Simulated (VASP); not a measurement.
Wanted: the native input for a VASP 6.6.1 run.

```
Task                   : atomic charges
Functional             : vdW-DF
Potentials or basis    : VASP PAW PBE potentials, release 64 (Zr_sv, Ti_sv, N)
Cutoff                 : 800 eV
k mesh                 : 6 × 6 × 5
Occupations            : tetrahedron
Spin                   : spin-orbit coupling, no magnetisation
Further INCAR settings : LASPH = False; ALGO = Normal; EDIFF = 1e-06
```

The structure of ZrTiN2 lies in POSCAR:

```
ZrTiN2
1.0
    3.1140200000     -0.0379440000     -0.0035410000
   -0.0379440000      3.2025480000     -0.0034420000
   -0.0049990000     -0.0048590000      4.4624920000
Zr Ti N
1 1 2
Cartesian
    0.0000000000      0.0000000000      0.0000000000
    1.5355385000      1.5798725000      2.2277545000
    1.5380380000      1.5823020000     -0.0034915000
   -0.0024995000     -0.0024295000      2.2312460000
```

The cell comes from a database or a generator and needn't be the stable form of this composition.

The cell isn't the ideal one: cell strained at random at fixed volume.

One way to write it, as run:

INCAR

```
  PREC = Accurate
  ENCUT = 800
  EDIFF = 1E-6
  ISMEAR = -5
  SIGMA = 0.05
  LREAL = False
  LASPH = False
  NELM = 80
  ALGO = Normal
  ISIF = 2
  LWAVE = False
  LCHARG = False
  MAGMOM = 0 0 0 0 0 0 0 0 0 0 0 0
  LORBIT = 10
  LSORBIT = True
  GGA_COMPAT = False
  LMAXMIX = 4
  GGA = RE
  LUSE_VDW = True
  AGGAC = 0.0
```

KPOINTS

```
regular mesh
0
Gamma
  6 6 5
```

Potentials or basis: VASP PAW PBE potentials, release 64 (Zr_sv, Ti_sv, N).

Launch:

```sh
$ cat potpaw_PBE.64/Zr_sv/POTCAR potpaw_PBE.64/Ti_sv/POTCAR potpaw_PBE.64/N/POTCAR > POTCAR
$ mpirun -np 1 vasp_ncl > vasp.out
```

It gave:

```json
{
  "Pressure": "5.2 GPa",
  "Valence electrons inside the program's atomic spheres": "Zr 9.92; Ti 10.23; N 3.74, 3.70"
}
```

Caveat: the PAW data sets were made with another functional, which shifts forces and pressure a little.

It took 12 min on 1 thread of Intel(R) Xeon(R) Platinum 8488C (Sapphire Rapids) (shared host), peak memory 0.99 GiB.
